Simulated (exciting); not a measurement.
# AlAs (F-43m) in exciting: notebook

One crystal, AlAs, is run at these levels: PBEsol, PBE; tasks: single point.

All numbers are computed with exciting sodium; they aren't measurements. Logs are shortened: lines on timing, memory, paths and dates and some standing lists are left out, and cuts for length are marked.

### Step 1. The crystal as given

Symmetry: F-43m, No. 216, cubic system. The conventional cell has a = 5.661 Å, b = 5.661 Å, c = 5.661 Å, α = 90.00°, β = 90.00°, γ = 90.00°. As (site symmetry -43m) has 4 Al at 2.45 Å as nearest neighbours. Al (site symmetry -43m) is surrounded by 4 As at 2.45 Å.

### Step 2. Single point, PBEsol

input.xml reads:

```xml
<input>
  <title>AlAs</title>
  <structure speciespath="./" tshift="false">
    <crystal scale="1">
      <basevect>0.000000000000 5.348680823141 5.348680823141</basevect>
      <basevect>5.348680823141 0.000000000000 5.348680823141</basevect>
      <basevect>5.348680823141 5.348680823141 0.000000000000</basevect>
    </crystal>
    <species speciesfile="As.xml" rmt="2">
      <atom coord="0.750000000000 0.750000000000 0.750000000000"/>
    </species>
    <species speciesfile="Al.xml" rmt="2">
      <atom coord="0.000000000000 0.000000000000 0.000000000000"/>
    </species>
  </structure>
  <groundstate do="fromscratch" ngridk="5 5 5" rgkmax="8" gmaxvr="14" lmaxapw="10" lmaxmat="10" lmaxvr="8" xctype="GGA_PBE_SOL" stype="Gaussian" swidth="0.00146997" nempty="10" ValenceRelativity="iora*" epsengy="1e-05" epspot="1e-05" maxscl="60" tforce="true" outputlevel="low"/>
</input>
```

Potentials or basis: all-electron LAPW+lo, shipped species files, valence relativity iora*.

Command:

```sh
$ OMP_NUM_THREADS=4 exciting_smp
```

INFO.OUT:

```text
================================================================================
EXCITING SODIUM started
[... 10 lines left out ...]

 Lattice vectors (cartesian) :
      0.0000000000      5.3486808231      5.3486808231
      5.3486808231      0.0000000000      5.3486808231
      5.3486808231      5.3486808231      0.0000000000

 Reciprocal lattice vectors (cartesian) :
     -0.5873584081      0.5873584081      0.5873584081
      0.5873584081     -0.5873584081      0.5873584081
      0.5873584081      0.5873584081     -0.5873584081

 Unit cell volume                           :     306.0342570188
 Brillouin zone volume                      :       0.8105308728

 Species :    1 (As)
     parameters loaded from                 :    As.xml
     name                                   :    arsenic

     atomic positions (lattice) :
       1 :   0.75000000  0.75000000  0.75000000

 Species :    2 (Al)
     parameters loaded from                 :    Al.xml
     name                                   :    aluminium

     atomic positions (lattice) :
       1 :   0.00000000  0.00000000  0.00000000

 Total number of atoms per unit cell        :       2

 Spin treatment                             :    spin-unpolarised

 Number of Bravais lattice symmetries       :      48
 Number of crystal symmetries               :      24

 k-point grid                               :       5    5    5
 Total number of k-points                   :      14
 k-point set is reduced with crystal symmetries

 R^MT_min * |G+k|_max (rgkmax)              :       8.00000000

 G-vector grid sizes                        :      36    36    36
 Total number of G-vectors                  :   14211

 Total nuclear charge                       :     -46.00000000
 Total electronic charge                    :      46.00000000

 Number of empty states                     :      10
 Total number of valence states             :      23

 Exchange-correlation type                  :      22
     PBEsol, Phys. Rev. Lett. 100, 136406 (2008)
     Generalised gradient approximation (GGA)

 Smearing scheme                            :    Gaussian
 Smearing width                             :       0.00146997

++++++++++++++++++++++++++++++++++++++++++++++++++++++++++++++++++++++++++++++++
+ Ending initialization                                                        +
++++++++++++++++++++++++++++++++++++++++++++++++++++++++++++++++++++++++++++++++

********************************************************************************
* Groundstate module started                                                   *
********************************************************************************
 Output level for this task is set to low

++++++++++++++++++++++++++++++++++++++++++++++++++++++++++++++++++++++++++++++++
[... 5 lines left out ...]
+ SCF iteration number :    1                                                  +
++++++++++++++++++++++++++++++++++++++++++++++++++++++++++++++++++++++++++++++++
 Total energy                               :     -2504.08016811
 _______________________________________________________________
 Fermi energy                               :         0.17561865
 DOS at Fermi energy (states/Ha/cell)       :         0.00000000
 Electron charge: Core leakage              :         0.00303681

 Estimated fundamental gap                  :         0.07669001
        valence-band maximum at    1      0.0000  0.0000  0.0000
     conduction-band minimum at   10      0.4000  0.4000  0.0000

++++++++++++++++++++++++++++++++++++++++++++++++++++++++++++++++++++++++++++++++
+ SCF iteration number :    2                                                  +
++++++++++++++++++++++++++++++++++++++++++++++++++++++++++++++++++++++++++++++++
 Total energy                               :     -2502.74634650
 _______________________________________________________________
 Fermi energy                               :         0.17988739
 DOS at Fermi energy (states/Ha/cell)       :         0.00000000
 Electron charge: Core leakage              :         0.00303107

 Estimated fundamental gap                  :         0.06802371
        valence-band maximum at    1      0.0000  0.0000  0.0000
     conduction-band minimum at   10      0.4000  0.4000  0.0000

 RMS change in effective potential (target) :  0.702258E-01  ( 0.100000E-04)
 Absolute change in total energy   (target) :   1.33382      ( 0.100000E-04)
 Charge distance                   (target) :  0.357482E-02  ( 0.100000E-04)
 Abs. change in max-nonIBS-force   (target) :   0.00000      ( 0.500000E-04)

++++++++++++++++++++++++++++++++++++++++++++++++++++++++++++++++++++++++++++++++
+ SCF iteration number :    3                                                  +
++++++++++++++++++++++++++++++++++++++++++++++++++++++++++++++++++++++++++++++++
 Total energy                               :     -2502.17172424
 _______________________________________________________________
 Fermi energy                               :         0.18245625
 DOS at Fermi energy (states/Ha/cell)       :         0.00000000
 Electron charge: Core leakage              :         0.00302347

 Estimated fundamental gap                  :         0.06290767
        valence-band maximum at    1      0.0000  0.0000  0.0000
     conduction-band minimum at   10      0.4000  0.4000  0.0000

 RMS change in effective potential (target) :  0.510093E-01  ( 0.100000E-04)
 Absolute change in total energy   (target) :  0.574622      ( 0.100000E-04)
 Charge distance                   (target) :  0.202941E-02  ( 0.100000E-04)
 Abs. change in max-nonIBS-force   (target) :   0.00000      ( 0.500000E-04)
[... 163 lines left out ...]
++++++++++++++++++++++++++++++++++++++++++++++++++++++++++++++++++++++++++++++++
+ SCF iteration number :   13                                                  +
++++++++++++++++++++++++++++++++++++++++++++++++++++++++++++++++++++++++++++++++
 Total energy                               :     -2501.88812965
 _______________________________________________________________
 Fermi energy                               :         0.18563625
 DOS at Fermi energy (states/Ha/cell)       :         0.00000000
 Electron charge: Core leakage              :         0.00300255

 Estimated fundamental gap                  :         0.05678101
        valence-band maximum at    1      0.0000  0.0000  0.0000
     conduction-band minimum at   10      0.4000  0.4000  0.0000

 RMS change in effective potential (target) :  0.248046E-08  ( 0.100000E-04)
 Absolute change in total energy   (target) :  0.275757E-05  ( 0.100000E-04)
 Charge distance                   (target) :  0.293692E-08  ( 0.100000E-04)
 Abs. change in max-nonIBS-force   (target) :   0.00000      ( 0.500000E-04)

++++++++++++++++++++++++++++++++++++++++++++++++++++++++++++++++++++++++++++++++
+ SCF iteration number :   14                                                  +
++++++++++++++++++++++++++++++++++++++++++++++++++++++++++++++++++++++++++++++++
 Total energy                               :     -2501.88812941
 _______________________________________________________________
 Fermi energy                               :         0.18563625
 DOS at Fermi energy (states/Ha/cell)       :         0.00000000
 Electron charge: Core leakage              :         0.00300255

 Estimated fundamental gap                  :         0.05678101
        valence-band maximum at    1      0.0000  0.0000  0.0000
     conduction-band minimum at   10      0.4000  0.4000  0.0000

 RMS change in effective potential (target) :  0.855591E-09  ( 0.100000E-04)
 Absolute change in total energy   (target) :  0.243862E-06  ( 0.100000E-04)
 Charge distance                   (target) :  0.322732E-09  ( 0.100000E-04)
 Abs. change in max-nonIBS-force   (target) :   0.00000      ( 0.500000E-04)

++++++++++++++++++++++++++++++++++++++++++++++++++++++++++++++++++++++++++++++++
| Convergency criteria checked for the last 2 iterations                       +
| Convergence targets achieved. Performing final SCF iteration                 +
++++++++++++++++++++++++++++++++++++++++++++++++++++++++++++++++++++++++++++++++
 Total energy                               :     -2501.88812941
 _______________________________________________________________
 Fermi energy                               :         0.18563625
 DOS at Fermi energy (states/Ha/cell)       :         0.00000000
 Electron charge: Core leakage              :         0.00300255

 Estimated fundamental gap                  :         0.05678101
        valence-band maximum at    1      0.0000  0.0000  0.0000
     conduction-band minimum at   10      0.4000  0.4000  0.0000

++++++++++++++++++++++++++++++++++++++++++++++++++++++++++++++++++++++++++++++++
+ Self-consistent loop stopped                                                 +
++++++++++++++++++++++++++++++++++++++++++++++++++++++++++++++++++++++++++++++++
 STATE.OUT is written

--------------------------------------------------------------------------------
- Writing atomic positions and forces                                          -
--------------------------------------------------------------------------------

 Atomic positions (lattice) :
 atom     1  As  :     0.75000000    0.75000000    0.75000000
 atom     2  Al  :     0.00000000    0.00000000    0.00000000

 Total atomic forces including IBS (cartesian) :
 atom     1  As  :    -0.00000000    0.00000000   -0.00000000
 atom     2  Al  :     0.00000000    0.00000000    0.00000000

 Atomic force components including IBS (cartesian) :
 atom     1  As  :     0.00000000    0.00000000   -0.00000000   HF force
                 :    -0.00000000    0.00000000    0.00000000   core correction
                 :    -0.00000000   -0.00000000    0.00000000   IBS correction
 atom     2  Al  :    -0.00000000   -0.00000000    0.00000000   HF force
                 :     0.00000000   -0.00000000   -0.00000000   core correction
                 :     0.00000000    0.00000000   -0.00000000   IBS correction

********************************************************************************
* Groundstate module stopped                                                   *
********************************************************************************

================================================================================
| EXCITING SODIUM stopped                                                      =
================================================================================
```

Run time: 25 s. Hardware: 4 threads of Intel Xeon 6975P-C (Granite Rapids), shared host; peak memory 0.14 GiB.

Results:

```
Free energy            : -68079.8442 eV
Band gap on the k mesh : 1.55 eV, indirect (least direct gap 1.96 eV)
```

Caveat: rgkmax is low for these elements, so energy differences scatter by about 1 meV per atom; an odd mesh through Γ misses points on the zone boundary, where band edges often lie.

(Continued in part 2 of 2.)
